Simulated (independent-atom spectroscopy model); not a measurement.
Computed from tabulated neutron scattering lengths and cross sections; absorption goes as the wavelength, and magnetic scattering is left out. The tabulated length and coherent cross section of Ho come from different measurements.

Question: Work out the neutron scattering length density of HoCuAs₂ (density 8.519 g/cm³).

Answer: With a formula mass of 378.3 g/mol there are N = 0.01356 formula units per Å³; 1 fm = 10⁻⁵ Å.

```csv
element,atoms,b (fm),atoms × b
Ho,1,8.440,8.44
Cu,1,7.718,7.72
As,2,6.580,13.16
```

The sum is 29.32 fm, so ρ = NΣb = 3.98 × 10⁻⁶ Å⁻², and total reflection ends at q = 4√(πρ) = 0.0141 Å⁻¹.
